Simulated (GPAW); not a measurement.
Crystal: BaTiO3.

```
Ba Ti O
1.0
     3.99980    0.00000    0.00000
     0.00000    3.99980    0.00000
     0.00000    0.00000    4.01800
Ba Ti O
1 1 3
Direct
  0.00000 0.00000 0.00000
  0.50000 0.50000 0.49000
  0.00000 0.50000 0.51700
  0.50000 0.00000 0.51700
  0.50000 0.50000 0.01900
```

```yaml
Program: GPAW 26.7.0
Task: relaxation of cell and atoms
Functional: PW91
Dispersion: D4
Potentials_or_basis: PAW data sets generated in the run's folder for this functional
Cutoff: 800 eV
Basis: pw
k_mesh: 4 × 4 × 4
Occupations: fermi-dirac, width 0.05 eV
Spin: no spin polarisation
```

At the start: pressure 0.8 GPa; volume 12.86 Å³/atom.

Q: How do energy, volume and symmetry change on relaxing?

A: Over 12 steps the energy falls by 4.9 meV/atom and the volume is 13.12 Å³/atom (+2.1 %); space group P4mm (No. 99, to 0.05 Å).

The path:
| step | energy change (eV) | largest force (eV/Å) | pressure (GPa) | volume (Å³) |
| --- | --- | --- | --- | --- |
| 1 | 0.0000 | 0.3120 | 0.77 | 64.28 |
| 2 | -0.0023 | 0.2661 | 0.79 | 64.32 |
| 3 | -0.0094 | 0.1732 | 1.05 | 64.62 |
| 4 | -0.0106 | 0.0523 | 0.83 | 64.61 |
| 5 | -0.0120 | 0.0462 | 0.58 | 64.69 |
| 6 | -0.0171 | 0.1333 | -0.50 | 65.19 |
| 7 | -0.0193 | 0.1179 | -0.94 | 65.51 |
| 8 | -0.0208 | 0.0696 | -1.04 | 65.73 |
| 9 | -0.0218 | 0.0667 | -0.94 | 65.79 |
| 10 | -0.0237 | 0.0868 | -0.54 | 65.80 |
| 11 | -0.0245 | 0.0601 | -0.18 | 65.70 |
| 12 | -0.0246 | 0.0250 | -0.08 | 65.62 |

Final structure:
```yaml
crystal:
  lattice:
    - [3.98122, 0.00000, 0.00000]
    - [0.00000, 3.98122, 0.00000]
    - [0.00000, 0.00000, 4.13996]
  atoms:
    - { symbol: Ba, position: [0.00000, 0.00000, 0.99232] }
    - { symbol: Ti, position: [0.50000, 0.50000, 0.47605] }
    - { symbol: O, position: [0.00000, 0.50000, 0.51903] }
    - { symbol: O, position: [0.50000, 0.00000, 0.51903] }
    - { symbol: O, position: [0.50000, 0.50000, 0.03524] }
```

Caveat: the k mesh is coarse; the real-space grid changes only in steps as the cell moves.

The PW91+D4 cell relaxation behind this (5 atoms in its input) needed 9 min on one thread of Arm Neoverse V1. The host was shared, so the time is rough.
